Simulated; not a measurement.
# HfSi2: a trial structure relaxed, part 3 of 3

Where does HfSi2 go from the start given, structure reported for this formula (Cmcm, No. 63)?

DFT r2SCAN, scalar-relativistic, plane waves, PAW.

**4. Relaxing cell and atoms**

Input file input.yaml:

```yaml
crystal:
  lattice:
    - [1.8394719967, -7.2800663806, 0.0]
    - [1.8394719967, 7.2800663806, 0.0]
    - [0.0, 0.0, 3.6278175388]
  atoms:
    - { symbol: Hf, position: [0.894431024, 0.105568976, 0.25] }
    - { symbol: Hf, position: [0.105568976, 0.894431024, 0.75] }
    - { symbol: Si, position: [0.5534465544, 0.4465534456, 0.25] }
    - { symbol: Si, position: [0.4465534456, 0.5534465544, 0.75] }
    - { symbol: Si, position: [0.2502638145, 0.7497361855, 0.25] }
    - { symbol: Si, position: [0.7497361855, 0.2502638145, 0.75] }
basis:
  ecutwfc: 500
kpoints:
  mp_grid: { grid: [10, 10, 10] }
hamiltonian:
  xc: r2scan
scf:
  occupations: { method: gaussian, width: 0.1 }
output:
  forces: true
  stress: true
  eigenvalues: true
relax:
  adjacent_minimum: "off"
  f_tol: 0.01
  max_steps: 80
  cell: { stress_tol: 0.05 }
```

Run with:

```sh
dft run input.yaml --threads 1 --pin off --max-ram 3072MiB --backend cpu --events-out ev --progress --plain --runs-dir out
```

What it wrote:

```text
Warning: RAYON_NUM_THREADS=1 ignored (pool sized by the plan → 1); use --threads N
basis.fft_grid_basis auto: the FFT boxes are laid along the combinations [[1, 1, 0], [0, 1, 0], [0, 0, 1]] of the cell's own vectors, 3.679, 7.509 and 3.628 Å long. The dense box has 27×60×27 points. Along the cell's own vectors, as sized, it would have 60×60×27, 2.22 times as many. Of the 8 symmetry operations that the crystal satisfies within crystal.symmetry.tolerance (time reversal apart; of a slab, those that keep its plane) the dense box along the cell's own vectors carries 8, and the one as laid loses 4 of those. basis.fft_grid_basis: typed keeps the cell's own vectors: state it where this run's energies or levels are differenced outside the engine with another run's, or held beside a run that keeps those vectors.
Engine: dft, aarch64-unknown-linux-gnu
Pseudopotentials: kind: paw
Pseudopotential: Hf, paw, valence charge 26, recommended cutoff 500 eV (meta_gga), Hf.paw
Pseudopotential: Si, paw, valence charge 4, recommended cutoff 500 eV (meta_gga), Si.paw
Functional definition: r2SCAN
  parameter k0 = 0.174
  parameter k1 = 0.065
  parameter a1 = 4.9479
  exchange = r2scan_x(k0 = k0, k1 = k1, a1 = a1)
  correlation = r2scan_c
Crystal: 6 atoms, lattice volume = 97.164 Å³
Basis set: ecut = 500 eV, 2457 PW (Γ), FFT grids on a1+a2, a2, a3, exchange–correlation on 108×240×108 points (64 copies of the dense FFT grid, shifted against one another)
Bands: 41, of which v1, the nominal top of the filled ones, is band 34 counted from 1 (33 counted from 0)
Symmetry: 8 space group operations
Space group: Cmcm (ITA 63), of the structure as read, at distance tolerance 4.6e-5 Å
k-points: 186 of 1000
Non-local potential: Hf, projectors of the file, l = 0: 3, l = 1: 2, l = 2: 2, l = 3: 3
Non-local potential: Si, projectors of the file, l = 0: 2, l = 1: 2, l = 2: 2
PAW form: soft (Blöchl's): semilocal exchange-correlation on the pseudo side does not see the compensation charge
PAW frozen core: Hf, regenerated for the run's functional (the file was generated under x = pbe(κ = 0.804, μ = 0.2195149727645171), c = pbe(β = 0.06672455060314922))
PAW frozen core: Si, regenerated for the run's functional (the file was generated under x = pbe(κ = 0.804, μ = 0.2195149727645171), c = pbe(β = 0.06672455060314922))
PAW one-centre angular grid: Hf, 974 points (default); XC on 160 Gauss nodes
PAW one-centre angular grid: Si, 302 points (default); XC on 160 Gauss nodes
Initial density: superposition of atomic densities (neutral atoms: chi_scale 0, normalization atom), corrected by the library's trained network
Initial wavefunctions: pseudopotential atomic-orbital guess
Functional: x = r2scan, c = r2scan; τ floored in thin density (d = 2e-4 eV/Å³)
SCF iter   1: F=—  HF=-34025.692172 eV  |F-HF|=—  |Δ(HF+E_count)|=         —  Δρ=7.60e-3  dr2=1.03e-1  dr2_τ=7.24e-2  ethr=1.77e-3  ⟨swp⟩=6.5  Hψ=30060  notcnv=0
preconditioner: auto → Kerker (q_TF=auto, 2.571 Å⁻¹)  [metal: Δε(μ)=0.020 eV  Ē_g=11.698 eV  σ=0.100 eV  W_gap=0.11  n_scr=30 (ndim 8)  ℏωp=27.2 eV  f_vac=0.000  D(μ)=1.34/eV (n_scr^D=2)]
SCF iter   2: F=—  HF=-34025.766675 eV  |F-HF|=—  |Δ(HF+E_count)|=   7.45e-2  Δρ=3.30e-3  dr2=1.15e-2  dr2_τ=2.90e-3  ethr=1.52e-4  ⟨swp⟩=2.0  Hψ=16405  notcnv=0  defer=335
SCF iter   3: F=—  HF=-34025.764331 eV  |F-HF|=—  |Δ(HF+E_count)|=   2.34e-3  Δρ=2.52e-3  dr2=7.51e-3  dr2_τ=7.25e-5  ethr=1.70e-5  ⟨swp⟩=2.0  Hψ=10098  notcnv=0  defer=335
SCF iter   4: F=—  HF=-34025.765015 eV  |F-HF|=—  |Δ(HF+E_count)|=   6.84e-4  Δρ=8.54e-4  dr2=9.86e-4  dr2_τ=4.53e-5  ethr=1.10e-5  ⟨swp⟩=2.0  Hψ=8663  notcnv=0  defer=335
SCF iter   5: F=—  HF=-34025.765035 eV  |F-HF|=—  |Δ(HF+E_count)|=   2.03e-5  Δρ=1.35e-4  dr2=4.48e-5  dr2_τ=2.27e-6  ethr=1.45e-6  ⟨swp⟩=2.0  Hψ=8981  notcnv=0  defer=335
SCF iter   6: F=—  HF=-34025.765035 eV  |F-HF|=—  |Δ(HF+E_count)|=   5.03e-8  Δρ=3.49e-5  dr2=3.63e-6  dr2_τ=8.88e-8  ethr=6.60e-8  ⟨swp⟩=2.8  Hψ=13174  notcnv=0  defer=335
SCF iter   7: F=—  HF=-34025.765035 eV  |F-HF|=—  |Δ(HF+E_count)|=   4.84e-7  Δρ=1.19e-5  dr2=3.19e-7  dr2_τ=2.82e-9  ethr=5.34e-9  ⟨swp⟩=2.0  Hψ=13635  notcnv=0  defer=335
SCF iter   8: F=-34025.765035 eV  HF=-34025.765035 eV  |F-HF|=1.18e-8  |Δ(HF+E_count)|=   2.15e-9  Δρ=3.47e-6  dr2=1.95e-8  dr2_τ=2.23e-9  ethr=1.47e-10  ⟨swp⟩=9.3  Hψ=33982  notcnv=0
SCF 1 converged in 8 iterations: F = -34025.765035 eV  dr2 = 1.95e-8
relax step   1: F+E_penalty+E_count = -34025.76503483 eV  Δ(F+E_penalty+E_count) = +0.000e0 eV  max|allowed force component| = 3.326e-2 eV/Å  Δτ_max = 0.0000 Å  P = -0.089 GPa  Ω = 97.164 Å³  (8 SCF iters, dr2 threshold 1.00e-7 eV, accepted)
Crystal: 6 atoms, lattice volume = 97.100 Å³
Initial density: handed on by an earlier stage of this run
Initial wavefunctions: those handed on with the density
iter 1 solved again at ethr=8.12e-6 eV; its pass at ethr=3.10e-3 eV (dr2=5.52e-3 eV) is discarded
SCF iter   1: F=—  HF=-34025.752702 eV  |F-HF|=—  |Δ(HF+E_count)|=         —  Δρ=1.96e-3  dr2=5.68e-3  dr2_τ=1.59e-2  ethr=8.12e-6  ⟨swp⟩=1.2  Hψ=36788  notcnv=0
preconditioner: auto → Kerker (q_TF=auto, 2.571 Å⁻¹)  [metal: Δε(μ)=0.004 eV  Ē_g=11.458 eV  σ=0.100 eV  W_gap=0.02  n_scr=30 (ndim 8)  ℏωp=27.2 eV  f_vac=0.000  D(μ)=1.24/eV (n_scr^D=2)]
SCF iter   2: F=—  HF=-34025.763351 eV  |F-HF|=—  |Δ(HF+E_count)|=   1.06e-2  Δρ=1.11e-3  dr2=2.02e-3  dr2_τ=2.93e-5  ethr=8.12e-6  ⟨swp⟩=2.0  Hψ=13932  notcnv=0
SCF iter   3: F=—  HF=-34025.762839 eV  |F-HF|=—  |Δ(HF+E_count)|=   5.11e-4  Δρ=2.79e-4  dr2=1.32e-4  dr2_τ=1.04e-5  ethr=2.97e-6  ⟨swp⟩=2.0  Hψ=9612  notcnv=0
SCF iter   4: F=—  HF=-34025.762813 eV  |F-HF|=—  |Δ(HF+E_count)|=   2.67e-5  Δρ=1.37e-4  dr2=2.06e-5  dr2_τ=1.29e-6  ethr=1.94e-7  ⟨swp⟩=2.0  Hψ=12559  notcnv=0
SCF iter   5: F=—  HF=-34025.762808 eV  |F-HF|=—  |Δ(HF+E_count)|=   5.20e-6  Δρ=1.02e-4  dr2=9.18e-6  dr2_τ=4.40e-7  ethr=3.03e-8  ⟨swp⟩=2.0  Hψ=12922  notcnv=0
SCF iter   6: F=-34025.762810 eV  HF=-34025.762810 eV  |F-HF|=6.57e-8  |Δ(HF+E_count)|=   2.65e-6  Δρ=1.69e-5  dr2=2.86e-7  dr2_τ=2.43e-8  ethr=8.82e-10  ⟨swp⟩=5.3  Hψ=38212  notcnv=0
SCF 2 converged in 6 iterations: F = -34025.762810 eV  dr2 = 2.86e-7
relax step   2: F+E_penalty+E_count = -34025.76281027 eV  Δ(F+E_penalty+E_count) = +2.225e-3 eV  max|allowed force component| = 3.427e-2 eV/Å  Δτ_max = 0.0100 Å  P = +0.032 GPa  Ω = 97.100 Å³  energy of the carried Pulay correction = +3.820e-6 eV  (6 SCF iters, dr2 threshold 6.00e-7 eV, rejected (line search))
Crystal: 6 atoms, lattice volume = 97.142 Å³
Basis set: ecut = 500 eV, 2481 PW (Γ), FFT grids on a1+a2, a2, a3, exchange–correlation on 108×240×108 points (64 copies of the dense FFT grid, shifted against one another)
iter 1 solved again at ethr=2.64e-6 eV; its pass at ethr=3.10e-3 eV (dr2=1.79e-3 eV) is discarded
SCF iter   1: F=—  HF=-34025.764824 eV  |F-HF|=—  |Δ(HF+E_count)|=         —  Δρ=1.12e-3  dr2=1.87e-3  dr2_τ=5.43e-3  ethr=2.64e-6  ⟨swp⟩=2.1  Hψ=35589  notcnv=0
preconditioner: auto → Kerker (q_TF=auto, 2.571 Å⁻¹)  [metal: Δε(μ)=0.009 eV  Ē_g=11.457 eV  σ=0.100 eV  W_gap=0.05  n_scr=30 (ndim 8)  ℏωp=27.2 eV  f_vac=0.000  D(μ)=1.32/eV (n_scr^D=2)]
SCF iter   2: F=—  HF=-34025.768394 eV  |F-HF|=—  |Δ(HF+E_count)|=   3.57e-3  Δρ=6.37e-4  dr2=6.76e-4  dr2_τ=9.46e-6  ethr=2.64e-6  ⟨swp⟩=2.0  Hψ=13936  notcnv=0
SCF iter   3: F=—  HF=-34025.768228 eV  |F-HF|=—  |Δ(HF+E_count)|=   1.66e-4  Δρ=1.54e-4  dr2=4.19e-5  dr2_τ=3.12e-6  ethr=9.94e-7  ⟨swp⟩=2.0  Hψ=9556  notcnv=0
SCF iter   4: F=—  HF=-34025.768218 eV  |F-HF|=—  |Δ(HF+E_count)|=   1.03e-5  Δρ=7.16e-5  dr2=4.73e-6  dr2_τ=2.28e-7  ethr=6.16e-8  ⟨swp⟩=2.0  Hψ=9725  notcnv=0
SCF iter   5: F=—  HF=-34025.768219 eV  |F-HF|=—  |Δ(HF+E_count)|=   1.66e-6  Δρ=3.49e-5  dr2=1.27e-6  dr2_τ=1.03e-7  ethr=6.96e-9  ⟨swp⟩=2.0  Hψ=12706  notcnv=0
SCF iter   6: F=—  HF=-34025.768219 eV  |F-HF|=—  |Δ(HF+E_count)|=   5.41e-7  Δρ=1.30e-5  dr2=2.05e-7  dr2_τ=8.66e-9  ethr=1.86e-9  ⟨swp⟩=2.0  Hψ=13963  notcnv=0
SCF iter   7: F=—  HF=-34025.768219 eV  |F-HF|=—  |Δ(HF+E_count)|=   4.02e-8  Δρ=2.13e-6  dr2=7.31e-9  dr2_τ=1.86e-10  ethr=3.01e-10  ⟨swp⟩=2.0  Hψ=10654  notcnv=0
SCF iter   8: F=—  HF=-34025.768219 eV  |F-HF|=—  |Δ(HF+E_count)|=  8.08e-10  Δρ=6.55e-7  dr2=4.16e-10  dr2_τ=7.19e-12  ethr=1.07e-11  ⟨swp⟩=2.0  Hψ=13349  notcnv=0
SCF iter   9: F=-34025.768219 eV  HF=-34025.768219 eV  |F-HF|=7.28e-12  |Δ(HF+E_count)|=  3.42e-10  Δρ=1.31e-7  dr2=4.08e-11  dr2_τ=1.01e-12  ethr=1.00e-12  ⟨swp⟩=5.1  Hψ=32335  notcnv=0
SCF 3 converged in 9 iterations: F = -34025.768219 eV  dr2 = 4.08e-11
relax step   3: F+E_penalty+E_count = -34025.76821868 eV  Δ(F+E_penalty+E_count) = -3.184e-3 eV  max|allowed force component| = 8.419e-3 eV/Å  Δτ_max = 0.0046 Å  P = -0.043 GPa  Ω = 97.142 Å³  energy of the carried Pulay correction = +1.280e-6 eV  (9 SCF iters, accepted)
Crystal: 6 atoms, lattice volume = 97.130 Å³
iter 1 solved again at ethr=1.95e-9 eV; its pass at ethr=3.10e-3 eV (dr2=1.33e-6 eV) is discarded
SCF iter   1: F=—  HF=-34025.768226 eV  |F-HF|=—  |Δ(HF+E_count)|=         —  Δρ=3.17e-5  dr2=1.33e-6  dr2_τ=8.06e-6  ethr=1.95e-9  ⟨swp⟩=2.6  Hψ=34419  notcnv=0
preconditioner: auto → Kerker (q_TF=auto, 2.571 Å⁻¹)  [metal: Δε(μ)=0.005 eV  Ē_g=11.458 eV  σ=0.100 eV  W_gap=0.03  n_scr=30 (ndim 8)  ℏωp=27.2 eV  f_vac=0.000  D(μ)=1.31/eV (n_scr^D=2)]
SCF iter   2: F=—  HF=-34025.768231 eV  |F-HF|=—  |Δ(HF+E_count)|=   4.87e-6  Δρ=1.84e-5  dr2=5.59e-7  dr2_τ=8.20e-9  ethr=1.95e-9  ⟨swp⟩=2.0  Hψ=13968  notcnv=0
SCF iter   3: F=—  HF=-34025.768231 eV  |F-HF|=—  |Δ(HF+E_count)|=   4.31e-8  Δρ=4.61e-6  dr2=4.38e-8  dr2_τ=4.30e-9  ethr=8.22e-10  ⟨swp⟩=2.0  Hψ=9258  notcnv=0
SCF iter   4: F=-34025.768231 eV  HF=-34025.768231 eV  |F-HF|=1.39e-9  |Δ(HF+E_count)|=   3.36e-9  Δρ=2.39e-6  dr2=6.95e-9  dr2_τ=3.22e-10  ethr=1.48e-11  ⟨swp⟩=4.1  Hψ=27457  notcnv=0
SCF 4 converged in 4 iterations: F = -34025.768231 eV  dr2 = 6.95e-9
relax step   4: F+E_penalty+E_count = -34025.76823126 eV  Δ(F+E_penalty+E_count) = -1.258e-5 eV  max|allowed force component| = 4.905e-3 eV/Å  Δτ_max = 0.0004 Å  P = -0.019 GPa  Ω = 97.130 Å³  energy of the carried Pulay correction = +2.030e-6 eV  (4 SCF iters, dr2 threshold 1.00e-8 eV, accepted)
Initial wavefunctions: pseudopotential atomic-orbital guess (no wavefunctions were taken with the density)
iter 1 solved again at ethr=1.57e-7 eV; its pass at ethr=3.10e-3 eV (dr2=1.07e-4 eV) is discarded
SCF iter   1: F=—  HF=-34025.768227 eV  |F-HF|=—  |Δ(HF+E_count)|=         —  Δρ=4.33e-6  dr2=7.77e-9  dr2_τ=4.11e-9  ethr=1.57e-7  ⟨swp⟩=3.1  Hψ=51596  notcnv=0
eigensolver tolerance schedule: the retry pair's looser diagonalisation over-reported the residual by 13759.89 of it (diagonalisation noise at 2.31 of the residual, at the tolerance the schedule requests for it); recorded, not acted on — ethr = c·dr2/N_el stays at c = 1.0e-1
SCF iter   2: F=—  HF=-34025.768228 eV  |F-HF|=—  |Δ(HF+E_count)|=   1.07e-6  Δρ=2.50e-6  dr2=3.84e-9  dr2_τ=4.45e-10  ethr=1.14e-11  ⟨swp⟩=3.0  Hψ=16956  notcnv=0
SCF iter   3: F=—  HF=-34025.768229 eV  |F-HF|=—  |Δ(HF+E_count)|=   8.91e-9  Δρ=5.83e-7  dr2=6.01e-10  dr2_τ=3.60e-11  ethr=5.65e-12  ⟨swp⟩=2.0  Hψ=13361  notcnv=0
SCF iter   4: F=—  HF=-34025.768229 eV  |F-HF|=—  |Δ(HF+E_count)|=  2.84e-10  Δρ=4.01e-7  dr2=2.01e-10  dr2_τ=1.03e-11  ethr=1.00e-12  ⟨swp⟩=2.1  Hψ=12683  notcnv=0
SCF iter   5: F=-34025.768229 eV  HF=-34025.768229 eV  |F-HF|=7.28e-12  |Δ(HF+E_count)|=  2.04e-10  Δρ=1.08e-7  dr2=2.06e-11  dr2_τ=2.32e-12  ethr=1.00e-12  ⟨swp⟩=3.6  Hψ=30845  notcnv=0
SCF 5 converged in 5 iterations: F = -34025.768229 eV  dr2 = 2.06e-11
relax step   5: F+E_penalty+E_count = -34025.76822850 eV  Δ(F+E_penalty+E_count) = +2.757e-6 eV  max|allowed force component| = 4.919e-3 eV/Å  Δτ_max = 0.0000 Å  P = -0.019 GPa  Ω = 97.130 Å³  stress off target by 3.58e-2 GPa  SCF on the basis re-selected at this cell (its energy is not comparable with the rows above)  (5 SCF iters)
basis re-selected at this cell: Δ(F+E_penalty+E_count) = +2.757e-6 eV, ΔP = +0.000 GPa vs the last step (what re-selecting the basis moved, of the pressure what is left beyond the Pulay correction that the steps carried, after the strain that the cell walked since its last selection, with what the two solves' SCF thresholds leave and, on support functions, any second-order correction that the steps lacked; it is no measure of the basis error at this ecutwfc). This SCF's stress stands 3.58e-2 GPa from its target on what of the cell is left free (relax.cell.stress_tol is 5.00e-2 GPa) and its largest allowed force component is 4.92e-3 eV/Å (relax.f_tol is 1.00e-2 eV/Å): within both
SCF converged after 5 iterations
Free energy (F): -34025.768229 eV
Harris-Foulkes:  -34025.768229 eV  (|F-HF|=7.28e-12)
Internal energy: -34025.761687 eV  (E = F + TS)
E sigma→0 (E₀):  -34025.764958 eV
Entropy (-TS):   -0.006542 eV (-1.090 meV/atom)
Fermi energy:    15.729820 eV
--- Per-component energies (eV) ---
  E_band       = -41.740638
  E_kinetic    = 1019.586990
  E_local      = -13072.973831  (includes V_loc(G=0)·N_el)
  E_nonlocal   = -2399.090177
  E_hartree    = 6166.055399
  E_xc         = -777.836481
  E_vxc        = -793.915177  (∫ρ·V_xc dr)
  E_paw        = -15980.975256  (= ΣΔE_a)
  E_vpaw       = 2835.266472  (= ΣTr[D̂ρ^β])
  E_aug_tail   = 0.000015  (compensation charges beyond the density's cutoff)
  E_vtau       = 37.274037  (kinetic-family band-sum trace: ∫τ·v_τ [+ j·A + Jᵃ·Aᵃ] dr)
  E_ewald      = -8980.865658
  E_core_change = 0.337312  (= ΣΔE_core)
  E_smearing   = -0.006542  (= −TS)
  E_closure    = 0.000000  (closes the sum)
  Σ components = -34025.768229   (vs F -34025.768229, Δ=0.00e0)
--- Forces (eV/Å), atoms counted from 1 ---
  atom   1  Hf    -0.00000000     0.00009036    -0.00000000
  atom   2  Hf     0.00000000    -0.00009036     0.00000000
  atom   3  Si    -0.00000000     0.00491940    -0.00000000
  atom   4  Si     0.00000000    -0.00491940     0.00000000
  atom   5  Si     0.00000000    -0.00434178     0.00000000
  atom   6  Si    -0.00000000     0.00434178    -0.00000000
  max |Σ_I F_I| component: 3.47e-18 eV/Å
--- Stress (GPa, compression-positive) ---
       -0.013817      -0.000000       0.000000
       -0.000000      -0.007941       0.000000
        0.000000       0.000000      -0.035799
  P = ⅓ Tr σ = -0.0192 GPa (-0.192 kbar)
--- Band table (eV; the first three rows and the last of 186) ---
  k-point 0: bands = ["-48.1064", "-48.1019", "-16.2892", "-16.1837", "-16.1669", "-16.1646", "-16.1418", "-16.1121", "2.1531", "3.4014", "3.4140", "3.4194", "3.4224", "3.4226", "3.4243", "3.4272", "3.4312", "3.4329", "3.4342", "3.4359", "3.4364", "3.4405", "3.4502", "4.2465", "6.6482", "11.7816", "12.2631", "12.3513", "12.5484", "12.8916", "12.9116", "12.9248", "13.0532", "15.7339", "17.0512", "17.1376", "17.4576", "17.7290", "17.9085", "18.1914", "18.3131"]
  k-point 1: bands = ["-48.1059", "-48.1017", "-16.2855", "-16.1820", "-16.1727", "-16.1660", "-16.1478", "-16.1256", "2.2841", "3.4034", "3.4139", "3.4192", "3.4225", "3.4232", "3.4244", "3.4257", "3.4325", "3.4336", "3.4345", "3.4352", "3.4375", "3.4402", "3.4487", "4.3393", "6.7937", "10.8395", "11.4289", "12.4386", "12.6232", "12.9336", "13.0703", "13.0893", "13.6360", "16.2244", "16.4016", "16.8023", "17.0901", "17.6183", "17.9334", "18.5457", "18.8358"]
  k-point 2: bands = ["-48.1047", "-48.1011", "-16.2761", "-16.2019", "-16.1774", "-16.1638", "-16.1595", "-16.1564", "2.6692", "3.4090", "3.4129", "3.4182", "3.4225", "3.4226", "3.4241", "3.4264", "3.4322", "3.4348", "3.4359", "3.4367", "3.4395", "3.4407", "3.4466", "4.6186", "7.2061", "9.4045", "10.1042", "12.5515", "12.8244", "12.9459", "13.0857", "13.2561", "14.4975", "15.5200", "15.9970", "16.5973", "17.0984", "17.3076", "18.6756", "18.7402", "19.0486"]
  k-point 185: bands = ["-48.1006", "-48.1006", "-16.2891", "-16.2891", "-16.1879", "-16.1879", "-16.1616", "-16.1616", "3.4032", "3.4032", "3.4160", "3.4160", "3.4234", "3.4234", "3.4275", "3.4275", "3.4345", "3.4345", "3.4415", "3.4415", "3.4464", "3.4464", "5.5597", "5.5597", "5.9671", "5.9671", "11.2833", "11.2833", "12.1651", "12.1651", "13.2660", "13.2660", "14.6818", "14.6818", "15.8051", "15.8051", "18.3465", "18.3465", "19.0451", "19.0451", "19.2485"]
--- Relaxed structure (4 steps of the walk, 3 accepted, 1 SCFs on fresh bases) ---
  F+E_penalty+E_count = -34025.76822850 eV   max|allowed force component| = 4.919e-3 eV/Å   (the final SCF, on the basis selected at the relaxed cell)
  cell:  # Å, volume = 97.1300 Å³
    - [1.8280854019148909, -7.293810329409623, 0.0]
    - [1.8280854019148909, 7.293810329409623, 0.0]
    - [0.0, 0.0, 3.642271584716976]
  atoms:
    - { symbol: Hf, position: [0.8942606323630329, 0.10573936763696706, 0.25] }
    - { symbol: Hf, position: [0.10573936763696706, 0.8942606323630329, 0.75] }
    - { symbol: Si, position: [0.5531259597437932, 0.44687404025620675, 0.25] }
    - { symbol: Si, position: [0.44687404025620675, 0.5531259597437932, 0.75] }
    - { symbol: Si, position: [0.2502609969016496, 0.7497390030983503, 0.25] }
    - { symbol: Si, position: [0.7497390030983503, 0.2502609969016496, 0.75] }
```

It took 7.2 min on 1 thread of Arm Neoverse V2, shared host; peak memory 1 GiB.

Step by step:

```csv
step,energy from step 1 (eV/cell),largest force component (eV/Å),pressure (GPa),volume (Å³)
1,0.0000,0.0333,-0.09,97.16
2,0.0022,0.0343,0.03,97.10
3,-0.0032,0.0084,-0.04,97.14
4,-0.0032,0.0049,-0.02,97.13
5,-0.0032,0.0049,-0.02,97.13
```

Step 1 is the start. Step 5 repeats the geometry before it on a plane-wave basis chosen anew for that cell, so its energy need not be comparable with the rows above. Step 2 was tried and not accepted.

Lengths and angles in the start's conventional setting:

|  | before | after | change |
| --- | --- | --- | --- |
| a (Å) | 3.679 | 3.656 | -0.6 % |
| b (Å) | 14.560 | 14.588 | +0.2 % |
| c (Å) | 3.628 | 3.642 | +0.4 % |
| volume (Å³/atom) | 16.19 | 16.19 | 0.0 % |
| shortest distance (Å) | 2.390 | 2.391 | +0.1 % |
| space group (0.01 Å) | Cmcm | Cmcm | same |

Forces and stress were held to the start's 8 operations: a distortion of lower symmetry was not tested.

**5. Results**

The summary covers parts 1 to 3. Changes of volume or cell count from the first structure of part 1.

Formation energies count from the elements, computed with the same settings in runs not shown here.

| quantity | value |
| --- | --- |
| cell (conventional) | a = 3.656 Å, b = 14.588 Å, c = 3.642 Å, α = 90.00°, β = 90.00°, γ = 90.00° |
| space group | Cmcm (No. 63) |
| volume | 16.19 Å³/atom |
| gap on the mesh | none (metal) |
| formation energy from the elements | -0.563 eV/atom |

**Reading.** The space group stayed Cmcm, and from the first guess the volume went from 16.23 to 16.19 Å³/atom. With -0.56 eV/atom it lies under the elements, which doesn't yet make it stable against other compounds of them. Spin-orbit coupling is left out for Hf.
